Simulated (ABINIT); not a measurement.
The system is K2S.

```xyz
3
Lattice="0.0000 3.7069 3.7069 3.7069 0.0000 3.7069 3.7069 3.7069 0.0000" Properties=species:S:1:pos:R:3 pbc="T T T"
K     1.8535    1.8535    1.8535
K     5.5604    5.5604    5.5604
S     0.0000    0.0000    0.0000
```

The cell is a database's computed one.

Base run:

- Program: ABINIT 10.8.3 (patched build)
- Functional: PBEsol
- Potentials or basis: PseudoDojo NC SR PBEsol v0.4.1 standard
- Cutoff: 1007 eV
- k mesh: 6 × 6 × 6
- Occupations: fermi-dirac, width 0.05 eV
- Spin: no spin polarisation

Its results: band gap on the k mesh 2.27 eV, indirect (least direct gap 2.47 eV); pressure -0.6 GPa.

**Question.** The run is repeated on the same cell with these changes: functional from PBEsol to LDA; potentials or basis from PseudoDojo NC SR PBEsol v0.4.1 standard to JTH PAW LDA v2.0; cutoff from 1007 eV to 544 eV. What comes out?

**Answer.** Band gap on the k mesh 2.09 eV, indirect (least direct gap 2.29 eV); pressure -1.7 GPa.

Wall times with 3 atoms in the input: LDA band structure, 38 s; PBEsol band structure, 2.7 min. They ran on 4 MPI ranks of Arm Neoverse V2. Launch command: `mpirun --bind-to none -np 4 abinit run.abi > log 2>&1`. Each time covers all that its run computed. The hosts were shared, so the times are rough.
